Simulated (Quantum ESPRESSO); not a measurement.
**TiSi under changes of volume**

One of the cells (14.630 Å³/atom); the others are scaled copies at fixed shape and fractional positions:

```
CELL_PARAMETERS angstrom
1.81618 -2.11762 0.00000
1.81618 2.11762 0.00000
0.00000 0.00000 3.80393
ATOMIC_POSITIONS crystal
Ti 0.50000 0.50000 0.00000
Si 0.00000 0.00000 0.50000
```

The cell comes from a database or a generator and needn't be the stable form of this composition.

| Property | Result |
| --- | --- |
| Program | Quantum ESPRESSO 7.5 |
| Functional | PBE |
| Potentials or basis | SSSP 1.3 efficiency PBE |
| Cutoff | 748 eV |
| Density cutoff | 5987 eV |
| k mesh | 10 × 10 × 7 |
| Occupations | fermi-dirac, width 0.05 eV |
| Spin | no spin polarisation |

| volume (Å³/atom) | energy over the lowest point (meV/atom) | pressure (GPa) |
| --- | --- | --- |
| 13.752 | 25.44 | 9.6 |
| 14.045 | 11.01 | 6.1 |
| 14.337 | ? | ? |
| 14.630 | 0.00 | 0.1 |
| 14.922 | 2.33 | -2.6 |
| 15.215 | 9.23 | -4.9 |
| 15.508 | 20.24 | -7.1 |

Problem. What does the run at 14.337 Å³/atom give?

Solution. Energy over the lowest point 2.72 meV/atom; pressure 3.0 GPa.

Worked out: A Birch-Murnaghan fit of order 3 (a polynomial in V^(-2/3)) to the other rows has its minimum at 14.64 Å³/atom with B0 = V·E''(V) = 138 GPa and B' = 4.0 at fixed shape and positions, which overstates the stiffness. It gives 2.74 meV/atom at 14.337 Å³/atom, against the run's 2.72, and -dE/dV = 3.0 GPa, against 3.0.

Energies are extrapolated to zero smearing.

Time and hardware: 7 timed runs behind this (PBE single point; inputs of 2 atoms) took 30 to 32 s of wall time each (median 31 s), on one thread of Arm Neoverse V1. Launch command: `OMP_NUM_THREADS=1 pw.x -in pw.in > pw.out`. The hosts were shared with other jobs.
